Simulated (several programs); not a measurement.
**What each method gives for TlBr (Fm-3m)**

TlBr (Fm-3m) from a database structure, relaxed with r2SCAN+rVV10 in the unnamed code, was computed with several methods. The symmetry is Fm-3m (No. 225, cubic); a = 6.603 Å in the conventional setting, 35.99 Å³ an atom. Around Tl lie 6 Br at 3.30 Å; around Br lie 6 Tl at 3.30 Å. Calculated for a static, non-magnetic cell.

```
CELL_PARAMETERS angstrom
0.00000 3.30169 3.30169
3.30169 0.00000 3.30169
3.30169 3.30169 0.00000
ATOMIC_POSITIONS crystal
Tl 0.00000 0.00000 0.00000
Br 0.50000 0.50000 0.50000
```

Gaps and times are for a single point on this cell; volume and bulk modulus come from each method's own relaxation or energy curve at fixed shape. Times are rough, from shared hosts (Arm Neoverse N1; Arm Neoverse V1). A star marks a curve whose lowest point is an end point. PM7 (MOPAC), GFN1-xTB (tblite), GFN2-xTB (tblite) treat a cluster of cells at its zone centre, which samples few k points: where these miss a band edge, the gap comes out too large for that reason alone. Gaps from k meshes are read at a limited set of points (mesh, symmetry points, PBE's band edges), so each method's own least gap may be somewhat smaller. Force fields have no electrons; where one was fitted to this phase, its volume and modulus reflect the fit. xTB and the PM methods were fitted mostly to molecules, and can miss a solid's gap by electronvolts. Minimal bases can be far off for gaps. Times of the plane-wave ladder aren't listed, since it ran on unlike processors and cards. GLLB-SC's gap includes the derivative discontinuity. G0W0 is at finite bands, cutoff and mesh. d marks a direct gap, i an indirect one (no mark: not told apart), a dash a value that wasn't computed or didn't pass its checks.

| method | kind | gap (eV) | own volume (Å³/atom) | bulk modulus (GPa) | atoms computed | processor time |
| --- | --- | --- | --- | --- | --- | --- |
| PBE-D3(BJ) | semilocal | – | 38.92 | – | 2 | – |
| r2SCAN+rVV10 | semilocal | – | 35.99 | – | 2 | – |
| PBE-D4 | semilocal | – | 37.19 | – | 2 | – |
| TlBr_msw.poly (LAMMPS) | force field | – | 29.75 | 18 | 2 | – |
| light PBE (260 eV and a coarse mesh) | light plane-wave | 2.06 d | – | – | 2 | 0.78 s |
| PBE | semilocal | 2.04 d | – | – | 2 | – |
| GFN1-xTB (tblite) | tight binding | 1.47 | – | – | cluster | – |
| LDA | semilocal | 1.83 d | – | – | 2 | – |
| PBE/single zeta (GPAW) | small basis | 1.93 d | – | – | 2 | – |
| GFN2-xTB (tblite) | tight binding | 7.16 | – | – | cluster | – |
| r2SCAN | semilocal | 2.37 d | – | – | 2 | – |
| PBE/SZV (CP2K) | small basis | 1.93 d | 39.91* | 21* | 2 | – |
| GLLB-SC (GPAW) | model potential | 3.73 | – | – | 2 | – |
| PM7 (MOPAC) | semi-empirical | 7.90 | – | – | cluster | – |
| PBE/DZVP (CP2K) | small basis | 2.04 d | 39.61* | 16* | 2 | – |
| PBE+SOC | semilocal | 1.79 d | – | – | 2 | – |
| LC-ωPBE | hybrid | 6.97 d | – | – | 2 | – |
| PBE0 | hybrid | 3.36 d | – | – | 2 | – |
| HSE06 | hybrid | 2.71 d | – | – | 2 | – |
| r2SCANh | hybrid | 2.85 d | – | – | 2 | – |
| DDH-PBE0 | hybrid | 3.08 d | – | – | 2 | – |
| HSE06+SOC | hybrid | 2.47 d | – | – | 2 | – |
| G0W0@PBE (220 eV screening cutoff) | many-body | 3.31 | – | – | 2 | – |

Against HSE06 (2.71 eV) and with closed or daggered gaps left aside, the nearest gap at the points sampled is that of r2SCANh (+0.14 eV) and the farthest that of PM7 (MOPAC) (+5.19 eV). HSE06 is only a yardstick of convenience, and nearness to it can be luck.

Runs without a result: PM6 (MOPAC) (single point).

Only the rows marked +SOC include spin-orbit coupling.
